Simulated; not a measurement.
# Metals for narrow interconnects: the product ρλ

Plane-wave DFT, PBE, scalar-relativistic PAW potentials, cutoff 420 eV, no spin-orbit coupling; no spin polarisation. Relaxed crystals; Boltzmann transport at 300 K with one relaxation time τ for all states, on bands interpolated from the mesh shown (Fermi–Dirac smearing 0.15 eV in the self-consistent run).

| metal | k mesh | σ/τ xx, yy, zz (10²⁰ Ω⁻¹ m⁻¹ s⁻¹) | N(E_F) (states eV⁻¹ nm⁻³, both spins) |
| --- | --- | --- | --- |
| Pt (Fm-3m) | 20×20×20 | 14.71, 14.71, 14.71 | 137.2 |
| Ta₂C (P-3m1) | 18×18×8 | 2.43, 2.43, 2.94 | 15.8 |
| Ag (Fm-3m) | 20×20×20 | 16.43, 16.43, 16.43 | 15.4 |
| TaRu (Pm-3m) | 14×14×14 | 7.86, 7.86, 7.86 | 114.2 |
| W (Im-3m) | 20×20×20 | 11.43, 11.43, 11.43 | 26.8 |

**Question.** Get the Fermi velocity and ρλ of each, along its best-conducting axis, without knowing τ.

**Answer.** The trace of σ/τ is e²N(E_F)⟨v²⟩, which gives the root mean square velocity. With ρ = 1/((σ/τ)τ) and λ = vτ the time drops out: ρλ = v/(σ/τ).
```tsv
metal	v (10⁵ m/s)	ρλ (10⁻¹⁶ Ω m²)
Pt (Fm-3m)	4.48	3.0
TaRu (Pm-3m)	3.59	4.6
W (Im-3m)	8.93	7.8
Ag (Fm-3m)	14.11	8.6
Ta₂C (P-3m1)	5.55	18.9
```

ρλ measures the inverse of the Fermi surface's area in k space (1/(ρλ) = e²S_F/(12π³ħ) for an isotropic metal), not the velocity: slow d electrons on a large surface can match fast s electrons. Copper's value in the literature is about 6.7×10⁻¹⁶ Ω m².

**Question.** How much resistivity do surfaces and grain boundaries add in a square wire 10 nm wide, with diffuse surfaces, grains as wide as the wire and a reflection coefficient of 0.3?

**Answer.** In the common approximations to Fuchs–Sondheimer and Mayadas–Shatzkes, Δρ = ρλ [3(1 − p)/(4d) + 3R/(2D(1 − R))], with specularity p = 0, R = 0.3, and width d and grain size D both 10 nm, so Δρ = ρλ × 1.39×10⁸ m⁻¹: Pt (Fm-3m) 4.2 μΩ cm, TaRu (Pm-3m) 6.4 μΩ cm, W (Im-3m) 10.9 μΩ cm, Ag (Fm-3m) 12.0 μΩ cm, Ta₂C (P-3m1) 26.3 μΩ cm. The rise is smallest in Pt (Fm-3m). The wire's resistivity is this plus the bulk value, which needs phonon and disorder scattering and wasn't computed, so a small ρλ is needed but not enough: a wire metal must also be stable, stay ordered and resist electromigration and oxidation. One τ for all states gives, as a rule, a lower ρλ than one λ would, by some tens of per cent where velocities vary over the Fermi surface, which flatters d metals against copper, and the values hang on the mesh; the best axis of an anisotropic metal needs oriented grains, and the mean velocity understates λ along it.

Spin-orbit coupling, left out, matters for the members with heavy elements.

Cost: about 18 core-minutes for the runs cited, on Intel Xeon Platinum 8488C (Sapphire Rapids), Arm Neoverse V1 (shared hosts).